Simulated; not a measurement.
## NiTe2 (Melonite): the effect of target pressure

The system is NiTe2 (Melonite).

```xyz
3
Lattice="3.8610 0.0000 0.0000 -1.9305 3.3437 0.0000 0.0000 0.0000 5.2970" Properties=species:S:1:pos:R:3 pbc="T T T"
Te    1.9305    1.1146    3.9727
Te    0.0000    2.2291    1.3242
Ni    0.0000    0.0000    0.0000
```

Alike in all runs:

```yaml
Program: an electronic-structure code
Task: relaxation of cell and atoms
Functional: r2SCAN
Potentials_or_basis: built-in PAW
Cutoff: "500 eV (not typed: the program's choice for these potentials)"
k_mesh: 8 × 8 × 5
Occupations: fermi-dirac, width 0.05 eV
Spin: collinear spin, ferromagnetic start
Starting_moments: "[0.0, 0.0, 1.0] μB"
```

Each run relaxes the cell or the atoms first.

```csv
target pressure,relaxed volume (Å³/atom)
0 GPa,23.58
2 GPa,22.29
5 GPa,21.29
10 GPa,?
20 GPa,18.77
30 GPa,17.76
```

Q: What does the run with target pressure 10 GPa give?

A: Relaxed volume 20.22 Å³/atom.

Worked out: A parabola through the other rows of the relaxed volume, of slope -0.234 Å³/atom per GPa there, gives 20.29 Å³/atom, against the run's 20.22.

Caveats: the magnetic or orbital state may not be the lowest; the plane-wave basis is chosen anew once the cell has moved, so the energies of steps on either side of that aren't comparable; the PAW data sets come from PBE, with cores solved anew for the run's functional, which leaves a small shift of forces and pressure; the starting moments weren't kept (some runs); the volume moved by over 15 % (some runs).

Time and hardware: 6 timed runs behind this (r2SCAN cell relaxation; inputs of 3 atoms) took 1.8 to 3.1 min of wall time each (median 2.4 min), on 2 threads of Arm Neoverse V2. Launch command: `dft run input.yaml --threads 2 --pin off --max-ram 5632MiB --backend cpu --events-out ev --progress --plain --runs-dir out`. The hosts were shared, so the times are rough. The program was a development build.
